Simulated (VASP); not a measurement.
# BeSe (F-43m) in VASP: further runs

Runs on BeSe. Level: PBEsol. Tasks: single point, relaxation of cell and atoms.

All numbers are computed with VASP 6.6.1; they aren't measurements. Logs are shortened: lines on timing, memory, paths and dates and some standing lists are left out, and cuts for length are marked.

## Step 1: The cell of the first run

The structure is cubic, space group F-43m (No. 216). The conventional cell has a = 5.129 Å, b = 5.129 Å, c = 5.129 Å, α = 90.00°, β = 90.00°, γ = 90.00°. Within 2.9 Å of Be (site symmetry -43m) lie 4 Se at 2.22 Å. Se (site symmetry -43m) has 4 Be at 2.22 Å within 2.9 Å.

## Step 2: Single point, PBEsol

Contents of INCAR:

```
SYSTEM = BeSe
PREC = Accurate
ENCUT = 520
EDIFF = 1E-6
ISMEAR = -1
SIGMA = 0.01
LREAL = .False.
LASPH = .True.
NELM = 80
ALGO = Normal
ISIF = 2
LWAVE = .False.
LCHARG = .False.
GGA = PS
NBANDS = 11
```

Contents of KPOINTS:

```
regular mesh
0
Gamma
  9 9 9
  0 0 0
```

Contents of POSCAR:

```
BeSe
1.0
    0.0000000000      2.5643262394      2.5643262394
    2.5643262394      0.0000000000      2.5643262394
    2.5643262394      2.5643262394      0.0000000000
Be Se
1 1
Direct
    0.0000000000      0.0000000000      0.0000000000
    0.7500000000      0.7500000000      0.7500000000
```

Potentials or basis: VASP PAW PBE potentials, release 64 (Be, Se).

Started as:

```
> cat potpaw_PBE.64/Be/POTCAR potpaw_PBE.64/Se/POTCAR > POTCAR
> mpirun -np 1 vasp_std > vasp.out
```

OUTCAR:

```text
SYSTEM = BeSe
   PREC = Accurate
   ENCUT = 520
   EDIFF = 1E-6
   ISMEAR = -1
   LREAL = .False.
   LASPH = .True.
   NELM = 80
   ISIF = 2
   GGA = PS

 ion  position               nearest neighbor table
   1  0.000  0.000  0.000-   2 2.22   2 2.22   2 2.22   2 2.22
   2  0.750  0.750  0.750-   1 2.22   1 2.22   1 2.22   1 2.22

  LATTYP: Found a face centered cubic cell.
 ALAT       =     5.1286524788

  Lattice vectors:

 A1 = (   0.0000000000,   2.5643262394,   2.5643262394)
 A2 = (   2.5643262394,   0.0000000000,   2.5643262394)
 A3 = (   2.5643262394,   2.5643262394,   0.0000000000)

Analysis of symmetry for initial positions (statically):
=====================================================================
 Subroutine PRICEL returns:
 Original cell was already a primitive cell.

 Routine SETGRP: Setting up the symmetry group for a
 face centered cubic supercell.

 Subroutine GETGRP returns: Found 24 space group operations
 (whereof 24 operations were pure point group operations)
 out of a pool of 48 trial point group operations.

The static configuration has the point symmetry T_d .

Analysis of symmetry for dynamics (positions and initial velocities):
=====================================================================
 Subroutine PRICEL returns:
 Original cell was already a primitive cell.

 Routine SETGRP: Setting up the symmetry group for a
 face centered cubic supercell.

 Subroutine GETGRP returns: Found 24 space group operations
 (whereof 24 operations were pure point group operations)
 out of a pool of 48 trial point group operations.

The dynamic configuration has the point symmetry T_d .

 Subroutine INISYM returns: Found 24 space group operations
 (whereof 24 operations are pure point group operations),
 and found     1 'primitive' translations

----------------------------------------------------------------------------------------

                                     Primitive cell

  volume of cell :      33.7248

  direct lattice vectors                    reciprocal lattice vectors
     0.000000000  2.564326239  2.564326239    -0.194982991  0.194982991  0.194982991
     2.564326239  0.000000000  2.564326239     0.194982991 -0.194982991  0.194982991
     2.564326239  2.564326239  0.000000000     0.194982991  0.194982991 -0.194982991

  length of vectors
     3.626504946  3.626504946  3.626504946     0.337720447  0.337720447  0.337720447

  position of ions in fractional coordinates (direct lattice)
     0.000000000  0.000000000  0.000000000
     0.750000000  0.750000000  0.750000000

  ion indices of the primitive-cell ions
   primitive index   ion index
                 1           1
                 2           2

----------------------------------------------------------------------------------------

 KPOINTS: regular mesh

Automatic generation of k-mesh.
 Grid dimensions read from file:
 generate k-points for:    9    9    9

 Generating k-lattice:

  Cartesian coordinates                     Fractional coordinates (reciprocal lattice)
    -0.021664777  0.021664777  0.021664777     0.111111111  0.000000000  0.000000000
     0.021664777 -0.021664777  0.021664777     0.000000000  0.111111111  0.000000000
     0.021664777  0.021664777 -0.021664777     0.000000000  0.000000000  0.111111111

  Length of vectors
     0.037524494  0.037524494  0.037524494

  Shift w.r.t. Gamma in fractional coordinates (k-lattice)
     0.000000000  0.000000000  0.000000000

 Subroutine IBZKPT returns following result:
 ===========================================

 Found     35 irreducible k-points:

 Following reciprocal coordinates:
            Coordinates               Weight
  0.000000  0.000000  0.000000      1.000000
  0.111111  0.000000  0.000000      8.000000
  0.222222  0.000000  0.000000      8.000000
  0.333333  0.000000  0.000000      8.000000
  0.444444  0.000000  0.000000      8.000000
  0.111111  0.111111  0.000000      6.000000
[... 16 lines left out ...]
 -0.333333  0.333333  0.000000     12.000000
  0.444444  0.444444  0.000000      6.000000
 [... further k-points ...]
   k-points           NKPTS =     35   k-points in BZ     NKDIM =     35   number of bands    NBANDS=     11
   number of dos      NEDOS =    301   number of ions     NIONS =      2
   total plane-waves  NPLWV =  21952
   dimension x,y,z NGX =    28 NGY =   28 NGZ =   28
   dimension x,y,z NGXF=    56 NGYF=   56 NGZF=   56
   ions per type =               1   1
   NGX,Y,Z   is equivalent  to a cutoff of  12.84, 12.84, 12.84 a.u.
   NGXF,Y,Z  is equivalent  to a cutoff of  25.67, 25.67, 25.67 a.u.
 SYSTEM =  BeSe
   PREC   = accura    normal or accurate (medium, high low for compatibility)
   ISTART =      0    job   : 0-new  1-cont  2-samecut
   ICHARG =      2    charge: 1-file 2-atom 10-const
   ISPIN  =      1    spin polarized calculation?
   LNONCOLLINEAR =      F non collinear calculations
   LSORBIT =      F    spin-orbit coupling
   LASPH  =      T    aspherical Exc in radial PAW
   ENCUT  =  520.0 eV  38.22 Ry    6.18 a.u.   6.74  6.74  6.74*2*pi/ulx,y,z
   NELM   =     80;   NELMIN=  2; NELMDL= -5     # of ELM steps
   EDIFF  = 0.1E-05   stopping-criterion for ELM
   LREAL  =      F    real-space projection
   EDIFFG = 0.1E-04   stopping-criterion for IOM
   NSW    =      0    number of steps for IOM
   IBRION =     -1    ionic relax: 0-MD 1-quasi-New 2-CG
   NFREE  =      0    steps in history (QN), initial steepest desc. (CG)
   ISIF   =      2    stress and relaxation
   ISYM   =      2    0-nonsym 1-usesym 2-fastsym
   POTIM  = 0.5000    time-step for ionic-motion
   TEBEG  =    0.0;   TEEND  =   0.0 temperature during run
   PSTRESS=    0.0 pullay stress
   NELECT =       8.0000    total number of electrons
   NUPDOWN=      -1.0000    fix difference up-down
   EMIN   =  10.00;   EMAX   =-10.00  energy-range for DOS
   EFERMI =   0.00;   METHOD = LEGACY
   ISMEAR =    -1;   SIGMA  =   0.01  broadening in eV -4-tet -1-fermi 0-gaus
   EFERMI_NEDOS =   21; number of points for ismear=-14 and -15
   IALGO  =     38    algorithm
   IMIX   =      4    mixing-type and parameters
     AMIX     =   0.40;   BMIX     =  1.00
     AMIX_MAG =   1.60;   BMIX_MAG =  1.00
  volume/ion in A,a.u.               =      16.86       113.79
  Fermi-wavevector in a.u.,A,eV,Ry     =   1.013417  1.915081 13.973376  1.027014
  Thomas-Fermi vector in A             =   2.146585
   LORBIT       =      0    0 simple, 1 ext, 2 COOP (PROOUT), +10 PAW based schemes
   GGA     = PS    functional components
   LHFCALC =     F    Hartree Fock is set to
   AEXX    =    0.0000 exact exchange contribution
   IVDW    =     0    specifies the selected vdW correction
   LEPSILON=     F    determine dielectric tensor
   LRPA    =     F    only Hartree local field effects (RPA)
 non-spin polarized calculation
  energy-cutoff  :      520.00
  volume of cell :       33.72
 maximum number of plane-waves:       922
   NGX = 13   NGY = 13   NGZ = 13

 number of electron       8.0000000 magnetization

 Free energy of the ion-electron system (eV)
  ---------------------------------------------------
  ext. energy  EPLUGINS =         0.00000000
  ---------------------------------------------------
  free energy    TOTEN  =        -9.44978206 eV

  energy without entropy =       -9.44978206  energy(sigma->0) =       -9.44978206

 E-fermi :   3.6072     XC(G=0):  -9.6251

 val. band max:        3.3685200351   @ k =   0.0000   0.0000   0.0000
 cond. band min:       5.9016959611   @ k =   0.4444   0.4444   0.0000
 fundamental gap:      2.5331759259
 Fermi energy:         3.6071761152

 k-point     1 :       0.0000    0.0000    0.0000
  band No.  band energies     occupation
      1     -10.5206      2.00000
      2       3.3685      2.00000
      3       3.3685      2.00000
      4       3.3685      2.00000
      5       7.6571      0.00000
      6       8.3434      0.00000
      7       8.3434      0.00000
      8       8.3434      0.00000
      9      15.3036      0.00000
     10      15.8846      0.00000
     11      15.8846      0.00000

 k-point     2 :       0.1111    0.0000    0.0000
  band No.  band energies     occupation
      1     -10.3964      2.00000
      2       2.2527      2.00000
      3       3.1938      2.00000
      4       3.1938      2.00000
      5       7.8701      0.00000
      6       8.6322      0.00000
      7       8.6322      0.00000
      8       9.2650      0.00000
      9      15.0190      0.00000
     10      15.0190      0.00000
     11      15.4358      0.00000

 k-point     3 :       0.2222    0.0000    0.0000
  band No.  band energies     occupation
      1     -10.0500      2.00000
      2       0.3540      2.00000
      3       2.8248      2.00000
      4       2.8248      2.00000
      5       7.8206      0.00000
      6       9.1528      0.00000
      7       9.1528      0.00000
      8      11.2171      0.00000
      9      14.5106      0.00000
     10      14.5106      0.00000
     11      15.3344      0.00000

 k-point     4 :       0.3333    0.0000    0.0000
  band No.  band energies     occupation
      1      -9.5784      2.00000
      2      -1.3095      2.00000
      3       2.4875      2.00000
      4       2.4875      2.00000
      5       7.7263      0.00000
      6       9.3505      0.00000
      7       9.3505      0.00000
      8      12.7369      0.00000
      9      15.2777      0.00000
     10      15.2777      0.00000
     11      15.3831      0.00000

 k-point     5 :       0.4444    0.0000    0.0000
  band No.  band energies     occupation
      1      -9.2009      2.00000
      2      -2.3115      2.00000
      3       2.2988      2.00000
      4       2.2988      2.00000
      5       7.6657      0.00000
      6       9.2958      0.00000
      7       9.2958      0.00000
      8      13.1787      0.00000
      9      16.4400      0.00000
     10      17.0402      0.00000
     11      17.0402      0.00000
[... 211 lines left out ...]
 k-point    21 :       0.4444    0.3333    0.0000
  band No.  band energies     occupation
      1      -8.9406      2.00000
      2      -1.2999      2.00000
      3       0.5385      2.00000
      4       0.9585      2.00000
      5       6.5370      0.00000
      6       8.2688      0.00000
      7      13.2352      0.00000
      8      13.4288      0.00000
      9      16.7822      0.00000
     10      17.9659      0.00000
     11      18.9022      0.00000

 k-point    22 :      -0.4444    0.3333    0.0000
  band No.  band energies     occupation
      1      -8.7336      2.00000
      2      -1.4891      2.00000
      3      -0.3602      2.00000
      4       1.0638      2.00000
      5       6.9174      0.00000
      6       9.6571      0.00000
      7      13.0306      0.00000
      8      13.0625      0.00000
      9      15.4005      0.00000
     10      17.0704      0.00000
     11      18.9914      0.00000

 k-point    23 :      -0.3333    0.3333    0.0000
  band No.  band energies     occupation
      1      -8.7764      2.00000
      2      -1.3242      2.00000
      3      -0.8068      2.00000
      4       1.4266      2.00000
      5       7.4312      0.00000
      6      11.8266      0.00000
      7      12.1183      0.00000
      8      12.6439      0.00000
      9      13.2768      0.00000
     10      15.2290      0.00000
     11      19.7242      0.00000

 k-point    24 :       0.4444    0.4444    0.0000
  band No.  band energies     occupation
      1      -8.7519      2.00000
      2      -1.6527      2.00000
      3       0.7135      2.00000
      4       0.7135      2.00000
      5       5.9017      0.00000
      6       7.5569      0.00000
      7      14.7656      0.00000
      8      14.7656      0.00000
      9      17.3101      0.00000
     10      18.5506      0.00000
     11      19.7099      0.00000

 [... further k-points ...]

------------------------ aborting loop because EDIFF is reached ----------------------------------------

  FORCE on cell =-STRESS in cart. coord.  units (eV):
  Direction    XX          YY          ZZ          XY          YZ          ZX
  --------------------------------------------------------------------------------------
  -------------------------------------------------------------------------------------
  Total        0.0688502      0.0688502      0.0688502      0.0000000      0.0000000     -0.0000000
  in kB        3.2708906      3.2708906      3.2708906      0.0000000      0.0000000     -0.0000000
  external PRESSURE =       3.2708906 kB  Pullay stress =       0.0000000 kB

 VOLUME and BASIS-vectors are now :
 -----------------------------------------------------------------------------
  energy-cutoff  :      520.00
  volume of cell :       33.72
      direct lattice vectors                 reciprocal lattice vectors
     0.000000000  2.564326239  2.564326239    -0.194982991  0.194982991  0.194982991
     2.564326239  0.000000000  2.564326239     0.194982991 -0.194982991  0.194982991
     2.564326239  2.564326239  0.000000000     0.194982991  0.194982991 -0.194982991

 POSITION                                       TOTAL-FORCE (eV/Angst)
 -----------------------------------------------------------------------------------
      0.00000      0.00000      0.00000        -0.000000     -0.000000     -0.000000
      3.84649      3.84649      3.84649         0.000000      0.000000      0.000000
 -----------------------------------------------------------------------------------
    total drift:                               -0.000000     -0.000000     -0.000000

  FREE ENERGIE OF THE ION-ELECTRON SYSTEM (eV)
  ---------------------------------------------------
  free  energy   TOTEN  =        -9.4497820630 eV

  energy  without entropy=       -9.4497820630  energy(sigma->0) =       -9.44978206
```

Run time: 17 s. Hardware: 1 thread of Intel Xeon 8259CL, shared host; peak memory 0.16 GiB.

Results:

- Free energy: -9.4498 eV
- Pressure: 0.3 GPa
- Band gap on the k mesh: 2.53 eV (least direct gap 4.29 eV)

Caveat: the PAW data sets were made with another functional, which shifts forces and pressure a little; an odd mesh through Γ misses points on the zone boundary, where band edges can lie.

[end of part 1 of 2]
